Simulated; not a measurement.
**ZrO2: equation of state with PBE**

ZrO2:

```xyz
6
Lattice="4.8677 0.0000 0.0000 0.0000 4.8677 0.0000 0.0000 0.0000 3.2588" Properties=species:S:1:pos:R:3 pbc="T T T"
Zr    2.4339    2.4339    1.6294
Zr    0.0000    0.0000    0.0000
O     1.4876    3.3801    0.0000
O     3.9214    3.9214    1.6294
O     0.9463    0.9463    1.6294
O     3.3801    1.4876    0.0000
```

Measurements of this composition are mostly on another form, of space group No. 14.

| Quantity | Value |
| --- | --- |
| Program | unnamed code |
| Task | equation of state |
| Functional | PBE |
| Potentials or basis | all-electron LAPW, scalar-relativistic |
| Basis error allowed | 0.001 eV/atom |
| k mesh | 6 × 6 × 8 |
| Occupations | fermi-dirac, width 0.05 eV |
| Spin | no spin polarisation |

| Item | Value |
| --- | --- |
| Equilibrium volume | 13.05 Å³/atom |
| Bulk modulus at fixed shape and positions | 204 GPa |
| Pressure derivative of the bulk modulus | 4.2 |

Energy against volume, from the lowest point:
| volume (Å³/atom) | energy (meV/atom) |
| --- | --- |
| 12.097 | 50.45 |
| 12.355 | 25.81 |
| 12.612 | 9.74 |
| 12.869 | 1.39 |
| 13.127 | 0.00 |
| 13.384 | 4.90 |
| 13.641 | 15.46 |

All runs of the series together: 8.4 min on 4 threads of Intel(R) Xeon(R) Processor @ 2.50GHz (Skylake/Cascade Lake) (shared host).

Caveat: the cell was scaled at fixed shape and fractional positions, which overstates the stiffness of a crystal with free parameters, most of all of layers and chains.
